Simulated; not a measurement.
The system is CoS.

```
CELL_PARAMETERS angstrom
3.62338 0.00000 0.00000
0.00000 3.62338 0.00000
0.00000 0.00000 5.01289
ATOMIC_POSITIONS crystal
Co 0.50000 0.50000 0.00000
Co 0.00000 0.00000 0.00000
S 0.00000 0.50000 0.23491
S 0.50000 0.00000 0.76509
```

Measurements of this composition are mostly on another form, of space group No. 194.

Base run:

| Property | Result |
| --- | --- |
| Program | unnamed code |
| Functional | PBE |
| Potentials or basis | built-in PAW |
| Cutoff | 420 eV (not typed: the program's choice for these potentials) |
| k mesh | 7 × 7 × 6 |
| Occupations | fermi-dirac, width 0.05 eV |
| Spin | no spin polarisation |

Its results: band gap on the k mesh none (metal or under the smearing width); pressure 2.7 GPa; largest force 0.402 eV/Å.

**Question.** The run is repeated on the same cell with these changes: spin from no spin polarisation to collinear spin, ferromagnetic start. What comes out?

**Answer.** Band gap on the k mesh none (metal or under the smearing width); pressure 3.1 GPa; net moment 0.95 μB per cell; site moments Co +0.45; S +0.02 μB; largest force 0.408 eV/Å.

Run times: of two timed runs behind this (PBE single point; inputs of 4 atoms), the shorter took 5.1 s of wall time and the longer 18 s, on 2 threads of Arm Neoverse N1. The hosts were shared, so the times are rough. The program was a development build.
